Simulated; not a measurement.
Property card for MgB$_{2}$

The calculation used DFT PBE, scalar-relativistic, plane waves, PAW.

Plane waves to 420 eV, a k mesh through Γ of 15×15×12 on the computed 3-atom cell and Gaussian smearing (0.10 eV); no spin polarisation.

The structure is relaxed at this level of theory with its symmetry kept. Whether it is the stable form of this composition wasn't checked.

```xyz
3
Lattice="3.0729 0.0000 0.0000 -1.5364 2.6612 0.0000 0.0000 0.0000 3.5320" Properties=species:S:1:pos:R:3 pbc="T T T"
Mg    0.0000    0.0000    0.0000
B     0.0000    1.7741    1.7660
B     1.5364    0.8871    1.7660
```

Problem. Formation energy from the elements' standard states (uncorrected)?

Solution. -0.131 eV/atom.

Problem. Density of states at the Fermi level?

Solution. 0.71 states/eV per cell.

Problem. Löwdin character within 0.5 eV of the Fermi level?

Solution. B 2p 91 %.

Problem. Bulk modulus?

Solution. 143 GPa.

Problem. Its pressure derivative?

Solution. 3.5.

Problem. Bader charges (e)?

Solution. Mg (1 in the cell) 1.63, B (2 in the cell) -0.82.

Timing: 8 of the runs behind this (inputs of 2 to 12 atoms) took 0.82 to 29 s of wall time each (median 16 s), on 1 to 8 threads of Arm Neoverse V1 (where recorded). Some hosts were shared with other jobs. The program was a development build.
